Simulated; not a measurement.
NbB2:

```
Nb B
1.0
     3.08600    0.00000    0.00000
    -1.54300    2.67255    0.00000
     0.00000    0.00000    3.30600
Nb B
1 2
Direct
  0.00000 0.00000 0.00000
  0.66667 0.33333 0.50000
  0.33333 0.66667 0.50000
```

Program: an electronic-structure code. Alike in all runs: no spin polarisation; cell as given; k mesh 10 × 10 × 8; smearing fermi-dirac 0.05 eV.

Order these runs on this cell by their pressure, lowest first.
A. level r2SCAN; potentials or basis built-in PAW; cutoff (eV) 500; points for each segment of the path 14
B. level LDA; potentials or basis built-in PAW; cutoff (eV) 420; points for each segment of the path 14
C. level BLYP; potentials or basis built-in PAW; cutoff (eV) 420; points for each segment of the path 14
D. level PBEsol; potentials or basis JTH PAW; cutoff (eV) 1170
E. level LDA+U; potentials or basis built-in PAW; U Nb d U = 7 eV; cutoff (eV) 420; points for each segment of the path 14; hubbard projectors ortho-atomic (the default); double counting fll (the default)

B (-5.0 GPa), E (-2.7 GPa), D (0.3 GPa), A (4.8 GPa), C (15.1 GPa).

Caveats: the PAW data sets come from PBE, with cores solved anew for the run's functional, which leaves a small shift of forces and pressure (some runs); U without spin polarisation on a metal has little footing (some runs); the U is typed as a test and isn't derived for this compound (some runs); the potentials were made for another functional, which shifts forces and pressure (some runs); so large a pressure means that the cell lies far from this level's equilibrium, or that cutoff or potentials fall short (some runs).

Not every run made on this cell is shown here.

Wall-clock times with 3 atoms in the input: BLYP band structure, 0.75 s; LDA band structure, 1.2 s; r2SCAN band structure, 1.3 s; PBEsol single point, 3.5 s; LDA+U band structure, 5.5 s. They ran on 2 threads of various AMD EPYC, Arm Neoverse and Intel Xeon processors. Launch command of the longest: `dft run input.yaml --threads 2 --pin off --max-ram 5120MiB --backend cpu --events-out ev --progress --plain --runs-dir out`. This isn't a like-for-like benchmark. The hosts were shared, so the times are rough. The program was a development build.
